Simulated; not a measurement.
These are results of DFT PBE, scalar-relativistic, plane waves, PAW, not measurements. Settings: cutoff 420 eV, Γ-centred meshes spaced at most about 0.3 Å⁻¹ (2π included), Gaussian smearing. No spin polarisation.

These are static total energies at zero pressure.

Two relaxed structures of Al3GaN4:

A. Space group P-43m (No. 215), cubic, a = 4.439 Å. Around Al lie 4 N at 1.91 Å; around Ga lie 4 N at 1.97 Å; N has 3 Al at 1.91 Å and 1 Ga at 1.97 Å.

B. Space group P-4m2 (No. 115), tetragonal, a = 3.142 Å, c = 8.860 Å. Around Al on a site of symmetry 2mm lie 4 N at 1.90–1.91 Å; Al on a site of symmetry -4m2 is surrounded by 4 N at 1.91 Å; around Ga lie 4 N at 1.96 Å; N on its first site is surrounded by 2 Al at 1.90 Å and 2 Ga at 1.96 Å; around N on its second site lie 4 Al at 1.91 Å.

**Question.** Which arrangement of the elements on these sites is preferred, and by what margin?

**Answer.** They are level within the accuracy (1 meV/atom apart, with A the lower in these runs). The two share one framework of sites and differ in which element sits where. A has Al and Ga ordered on zinc blende sites, space group P-43m (No. 215), 10.9 Å³/atom and a gap of 3.30 eV on its mesh; B has Al and Ga ordered on zinc blende sites, space group P-4m2 (No. 115), 10.9 Å³/atom and a gap of 3.21 eV. Counting N atoms around Al and Ga (those within 1.25 times the shortest such distance or 1.15 times the sum of covalent radii), A and B both have Al 4, Ga 4. Origin: A, reached from a Materials Project cell; B, invented. The lowest form computed isn't among them: it has Al and Ga ordered on wurtzite sites, space group Pm (No. 6), 10.9 Å³/atom, is reached from a Materials Project cell and lies 14 meV/atom below the best shown.

Kohn–Sham gaps at this level usually fall short of measured ones. Cells relaxed within their symmetry can be saddle points.
